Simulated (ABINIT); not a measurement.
# GaP (P6_3mc) in ABINIT: notebook, part 2 of 2

ABINIT 10.8.3 (patched build).

**5. Single point, PBE (cell relaxed)**

run.abi

```
pp_dirpath "./"
pseudos "31_Ga_13_1.9_2.4_pbe_n_v1.0.psp8, 15_P_5_1.8_1.9_pbe_n_v1.0.psp8"

acell 3*1.0 Angstrom
rprim
     3.8855431500     0.0000000000     0.0000000000
    -1.9427715700     3.3649790700     0.0000000000
     0.0000000000     0.0000000000     6.4000171800
ntypat 2
znucl 31 15
natom 4
typat 1 1 2 2
xred
     0.3333333300     0.6666666700    -0.0000385200
     0.6666666700     0.3333333300     0.4999614800
     0.3333333300     0.6666666700     0.3740385200
     0.6666666700     0.3333333300     0.8740385200
chkprim 0
chksymtnons 0
tolsym 1.0e-6

ecut 952.398519 eV

kptopt 1
ngkpt 6 6 3
nshiftk 1
shiftk 0.0 0.0 0.0

ixc 11

nband 22
occopt 3
tsmear 0.05 eV

nstep 100
tolvrs 1.0e-10

iomode 3
prtwf 0
prtden 0
prteig 0
prtebands 0
enunit 2
```

Potentials or basis: SPMS NC PBE v1.0.

The run is started by

```bash
abinit run.abi > log 2>&1
```

run.abo:

```text
.Version 10.8.3 of ABINIT
 Symmetries : space group P6_3 m c (#186); Bravais hP (primitive hexag.)
================================================================================
 Values of the parameters that define the memory need of the present run
     intxc =       0    ionmov =       0      iscf =       7    lmnmax =       6
     lnmax =       6     mgfft =      72  mpssoang =       3    mqgrid =    3221
     natom =       4  nloc_mem =       1    nspden =       1   nspinor =       1
    nsppol =       1      nsym =      12    n1xccc =    2501    ntypat =       2
    occopt =       3   xclevel =       2
       mpw =        5604          nfft =      115200          nkpt =          14
================================================================================
================================================================================

--------------------------------------------------------------------------------
------------- Echo of variables that govern the present computation ------------
--------------------------------------------------------------------------------
 -outvars: echo values of preprocessed input variables --------
            acell      1.8897261259E+00  1.8897261259E+00  1.8897261259E+00 Bohr
              amu      6.97230000E+01  3.09737620E+01
          chkprim           0
      chksymtnons           0
             ecut      3.50000000E+01 Hartree
           enunit           2
              ixc          11
         kptrlatt        6    0    0      0    6    0      0    0    3
          kptrlen      3.62828390E+01
            natom           4
            nband          22
            ngfft          40      40      72
             nkpt          14
            nstep         100
             nsym          12
           ntypat           2
           occopt           3
           prtden           0
        prtebands           0
           prteig           0
            prtwf           0
            rprim      3.8855431500E+00  0.0000000000E+00  0.0000000000E+00
                      -1.9427715700E+00  3.3649790700E+00  0.0000000000E+00
                       0.0000000000E+00  0.0000000000E+00  6.4000171800E+00
[... 171 lines left out ...]
 Eigenvalues (hartree) for nkpt=  14  k points:
 kpt#   1, nband= 22, wtk=  0.00926, kpt=  0.0000  0.0000  0.0000 (reduced coord)
  -0.40803   -0.40543   -0.40531   -0.40531   -0.40484   -0.40484   -0.40255   -0.40255
  -0.40189   -0.40189   -0.32175   -0.25021   -0.10864    0.08854    0.08854    0.12617
   0.13225    0.13225    0.17890    0.18968    0.26700    0.26703
      occupation numbers for kpt#   1
   2.00000    2.00000    2.00000    2.00000    2.00000    2.00000    2.00000    2.00000
   2.00000    2.00000    2.00000    2.00000    2.00000    2.00000    2.00000    2.00000
   2.00000    2.00000    0.00001    0.00000    0.00000    0.00000
 prteigrs : prtvol=0 or 1, do not print more k-points.

 Fermi (or HOMO) energy (eV) =   4.24951   Average Vxc (eV)=  -9.70557
 Eigenvalues (   eV  ) for nkpt=  14  k points:
 kpt#   1, nband= 22, wtk=  0.00926, kpt=  0.0000  0.0000  0.0000 (reduced coord)
 -11.10294  -11.03242  -11.02895  -11.02895  -11.01617  -11.01617  -10.95391  -10.95391
 -10.93586  -10.93586   -8.75539   -6.80848   -2.95625    2.40922    2.40922    3.43319
   3.59881    3.59881    4.86800    5.16148    7.26540    7.26629
 prteigrs : prtvol=0 or 1, do not print more k-points.

--- !EnergyTerms
iteration_state     : {dtset: 1, }
comment             : Components of total free energy in Hartree
kinetic             :  1.19350005092564E+02
hartree             :  4.93531546241577E+01
xc                  : -4.34660535129601E+01
Ewald energy        : -9.53287468246158E+01
psp_core            :  5.07262927629714E+00
local_psp           : -1.19701255416118E+02
non_local_psp       : -7.68295305647221E+01
internal            : -1.61549797325397E+02
'-kT*entropy'       : -4.32431732540042E-09
total_energy        : -1.61549797329721E+02
total_energy_eV     : -4.39599393309899E+03
band_energy         : -8.95865780813400E+00
...

 Cartesian components of stress tensor (hartree/bohr^3)
  sigma(1 1)=  1.65267635E-07  sigma(3 2)=  0.00000000E+00
  sigma(2 2)=  1.65296470E-07  sigma(3 1)=  0.00000000E+00
  sigma(3 3)=  4.27731367E-07  sigma(2 1)= -1.33480213E-11

-Cartesian components of stress tensor (GPa)         [Pressure= -7.4366E-03 GPa]
- sigma(1 1)=  4.86234170E-03  sigma(3 2)=  0.00000000E+00
- sigma(2 2)=  4.86319006E-03  sigma(3 1)=  0.00000000E+00
- sigma(3 3)=  1.25842913E-02  sigma(2 1)= -3.92712345E-07

== END DATASET(S) ==============================================================
================================================================================

 -outvars: echo values of variables after computation  --------
            acell      1.8897261259E+00  1.8897261259E+00  1.8897261259E+00 Bohr
           etotal     -1.6154979733E+02
            fcart      1.1734876145E-26 -2.0325401754E-26  1.3335388929E-05
                      -2.5816727519E-26 -4.2005830217E-26  1.3335388929E-05
                       2.3469752290E-27  2.8455562427E-26 -1.3335388929E-05
                       1.1734876145E-26  3.3875669543E-26 -1.3335388929E-05
            rprim      3.8855431500E+00  0.0000000000E+00  0.0000000000E+00
                      -1.9427715700E+00  3.3649790700E+00  0.0000000000E+00
                       0.0000000000E+00  0.0000000000E+00  6.4000171800E+00
           strten      1.6526763532E-07  1.6529647030E-07  4.2773136657E-07
                       0.0000000000E+00  0.0000000000E+00 -1.3348021295E-11
           xangst      3.3333331134E-09  2.2433193800E+00 -2.4652866177E-04
                       1.9427715767E+00  1.1216596900E+00  3.1997620613E+00
                       3.3333331134E-09  2.2433193800E+00  2.3938529540E+00
                       1.9427715767E+00  1.1216596900E+00  5.5938615440E+00
             xred      3.3333333333E-01  6.6666666667E-01 -3.8520000000E-05
                       6.6666666667E-01  3.3333333333E-01  4.9996148000E-01
                       3.3333333333E-01  6.6666666667E-01  3.7403852000E-01
                       6.6666666667E-01  3.3333333333E-01  8.7403852000E-01
 Calculation completed.
```

What came out:

```
Free energy                                           : -4395.9939 eV
Pressure                                              : 0.0 GPa
Band gap on the k mesh                                : 1.27 eV, direct
Valence electrons inside the program's atomic spheres : Ga 10.81; P 2.77
```

Levels at points of the mesh, in eV from the valence-band top:
```
           k point  band 16  band 17  band 18  band 19  band 20  band 21
(0.00, 0.00, 0.00)    -0.17     0.00     0.00     1.27     1.56     3.67
(0.50, 0.00, 0.00)    -2.63    -2.35    -1.15     1.56     2.77     3.82
```

Caveat: an odd mesh through Γ misses points on the zone boundary, where band edges often lie.

**6. Single point, PBEsol**

run.abi

```
# Pseudopotentials
pp_dirpath "./"
pseudos "Ga.upf, P.upf"

# Structure
acell 3.8417188846 3.8417188846 6.33293273 Angstrom
rprim
     1.0000000000     0.0000000000     0.0000000000
    -0.5000000000     0.8660254038     0.0000000000
     0.0000000000     0.0000000000     1.0000000000
ntypat 2
znucl 31 15
natom 4
typat 1 1 2 2
xred
     0.3333333333     0.6666666667     0.0000544900
     0.6666666667     0.3333333333     0.5000544900
     0.3333333333     0.6666666667     0.3739455100
     0.6666666667     0.3333333333     0.8739455100

# Plane-wave basis
ecut 36.0

# k points
kptopt 1
ngkpt 6 6 3
nshiftk 1
shiftk 0.0 0.0 0.0

# Exchange and correlation
ixc -116133

# Bands and occupations
nband 22
occopt 3
tsmear 0.05 eV

# SCF cycle
nstep 100
tolvrs 1.0e-10

# Output
iomode 3
prtwf 0
prtden 0
prteig 0
prtebands 0
prtvol 2
```

Potentials or basis: PseudoDojo NC SR PBEsol v0.4.1 standard.

The run is started by

```bash
abinit run.abi > log 2>&1
```

run.abo:

```text
.Version 10.8.3 of ABINIT
 Symmetries : space group P6_3 m c (#186); Bravais hP (primitive hexag.)
================================================================================
 Values of the parameters that define the memory need of the present run
     intxc =       0    ionmov =       0      iscf =       7    lmnmax =       6
     lnmax =       6     mgfft =      72  mpssoang =       3    mqgrid =    3233
     natom =       4  nloc_mem =       1    nspden =       1   nspinor =       1
    nsppol =       1      nsym =      12    n1xccc =    2501    ntypat =       2
    occopt =       3   xclevel =       2
       mpw =        5664          nfft =      115200          nkpt =          14
================================================================================
================================================================================

--------------------------------------------------------------------------------
------------- Echo of variables that govern the present computation ------------
--------------------------------------------------------------------------------
 -outvars: echo values of preprocessed input variables --------
            acell      7.2597965446E+00  7.2597965446E+00  1.1967508433E+01 Bohr
              amu      6.97230000E+01  3.09737620E+01
             ecut      3.60000000E+01 Hartree
              ixc     -116133
         kptrlatt        6    0    0      0    6    0      0    0    3
          kptrlen      3.59025253E+01
            natom           4
            nband          22
[... 364 lines left out ...]
total_energy        : -1.66601470810897E+02
total_energy_eV     : -4.53345697138386E+03
band_energy         : -7.94532484197934E+00
...

 Cartesian components of stress tensor (hartree/bohr^3)
  sigma(1 1)=  4.82193941E-05  sigma(3 2)=  0.00000000E+00
  sigma(2 2)=  4.82193938E-05  sigma(3 1)=  0.00000000E+00
  sigma(3 3)=  5.04205213E-05  sigma(2 1)=  0.00000000E+00

-Cartesian components of stress tensor (GPa)         [Pressure= -1.4403E+00 GPa]
- sigma(1 1)=  1.41866355E+00  sigma(3 2)=  0.00000000E+00
- sigma(2 2)=  1.41866355E+00  sigma(3 1)=  0.00000000E+00
- sigma(3 3)=  1.48342295E+00  sigma(2 1)=  0.00000000E+00

== END DATASET(S) ==============================================================
================================================================================

 -outvars: echo values of variables after computation  --------
            acell      7.2597965446E+00  7.2597965446E+00  1.1967508433E+01 Bohr
           etotal     -1.6660147081E+02
            fcart      2.2253889954E-28 -1.2848289355E-28  6.0991357162E-06
                      -7.4179633179E-29  4.2827631183E-29  6.0991357162E-06
                       5.1925743225E-28  3.8544868065E-28 -6.0991357162E-06
                      -6.6761669861E-28 -2.9979341828E-28 -6.0991357162E-06
            rprim      1.0000000000E+00  0.0000000000E+00  0.0000000000E+00
                      -5.0000000000E-01  8.6602540380E-01  0.0000000000E+00
                       0.0000000000E+00  0.0000000000E+00  1.0000000000E+00
           strten      4.8219394091E-05  4.8219393813E-05  5.0420521312E-05
                       0.0000000000E+00  0.0000000000E+00  0.0000000000E+00
           xangst     -4.9342428020E-17  2.2180174322E+00  3.4508150446E-04
                       1.9208594423E+00  1.1090087161E+00  3.1668114465E+00
                      -4.9342428020E-17  2.2180174322E+00  2.3681717595E+00
                       1.9208594423E+00  1.1090087161E+00  5.5346381245E+00
             xred      3.3333333333E-01  6.6666666667E-01  5.4490000000E-05
                       6.6666666667E-01  3.3333333333E-01  5.0005449000E-01
                       3.3333333333E-01  6.6666666667E-01  3.7394551000E-01
                       6.6666666667E-01  3.3333333333E-01  8.7394551000E-01
 Calculation completed.
```

What came out:

- Free energy: -4533.4570 eV
- Pressure: -1.4 GPa
- Band gap on the k mesh: 1.27 eV, direct
- Valence electrons inside the program's atomic spheres: Ga 10.83; P 2.78

Levels at points of the mesh, in eV from the valence-band top:
| k point | band 14 | band 15 | band 16 | band 17 | band 18 | band 19 | band 20 | band 21 | band 22 |
| --- | --- | --- | --- | --- | --- | --- | --- | --- | --- |
| (0.00, 0.00, 0.00) | -1.26 | -1.26 | -0.19 | 0.00 | 0.00 | 1.27 | 1.75 | 3.58 | 3.58 |
| (0.50, 0.00, 0.00) | -5.72 | -4.26 | -2.78 | -2.52 | -1.22 | 1.41 | 2.79 | 3.70 | 4.55 |

Caveat: an odd mesh through Γ misses points on the zone boundary, where band edges often lie.

**7. The runs side by side**

```csv
task,level,potentials or basis,cell,cutoff (eV),cell freedom (optcell),optimiser (ionmov),cutoff smearing ecutsm (Ha),force stop (Ha/bohr),gap on the mesh (eV),pressure (GPa),largest force (eV/Å)
single point,PBE,PseudoDojo NC SR PBE v0.4.1 standard,as given,980,-,-,-,-,1.36,-,0.01
single point,LDA,PseudoDojo NC SR LDA v0.4.1 standard,as given,980,-,-,-,-,1.19,-,0.01
relaxation of cell and atoms,PBE,SPMS NC PBE v1.0,relaxed,952,2,2,0.5,2e-05,1.27,0.0,-
single point,PBE,SPMS NC PBE v1.0,cell relaxed,952,-,-,-,-,1.27,0.0,-
single point,PBEsol,PseudoDojo NC SR PBEsol v0.4.1 standard,as given,980,-,-,-,-,1.27,-1.4,-
```

Alike in all rows: no spin polarisation; k mesh 6 × 6 × 3; smearing fermi-dirac 0.05 eV.

Caveats: an odd mesh through Γ misses points on the zone boundary, where band edges often lie.

Absolute energies hang on the potentials; compare differences alone.
